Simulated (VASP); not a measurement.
CdAu:

```
Cd Au
1.0
     3.32000    0.00000    0.00000
     0.00000    3.32000    0.00000
     0.00000    0.00000    3.32000
Cd Au
1 1
Direct
  0.50000 0.50000 0.50000
  0.00000 0.00000 0.00000
```

```yaml
Program: VASP 6.6.1
Task: relaxation of cell and atoms
Functional: PBE
Potentials_or_basis: VASP PAW PBE potentials, release 64 (Cd, Au)
Cutoff: 600 eV
k_mesh: 12 × 12 × 12
Occupations: gaussian, width 0.1 eV
Spin: no spin polarisation
```

At the start: pressure 7.1 GPa; volume 18.30 Å³/atom.

Question: Where does the relaxation end?

Answer: Over 3 steps the energy falls by 25.1 meV/atom and the volume is 19.52 Å³/atom (+6.7 %); space group Pm-3m (No. 221, to 0.05 Å).

Step by step:
```
step  energy change (eV)  largest force (eV/Å)  pressure (GPa)  volume (Å³)
   1              0.0000                0.0000            7.10        36.59
   2             -0.0237                0.0000           -3.98        41.06
   3             -0.0503                0.0000           -0.02        39.05
```

Final structure:
```
Cd Au
1.0
     3.39253    0.00000    0.00000
     0.00000    3.39253    0.00000
     0.00000    0.00000    3.39253
Cd Au
1 1
Direct
  0.50000 0.50000 0.50000
  0.00000 0.00000 0.00000
```

Timing: the PBE cell relaxation behind this (2 atoms in its input) took 55 s of wall time on one MPI rank of Intel Xeon 6975P-C (Granite Rapids). The command was `mpirun -np 1 vasp_std > vasp.out`. The host was shared with other jobs, which can slow a run.
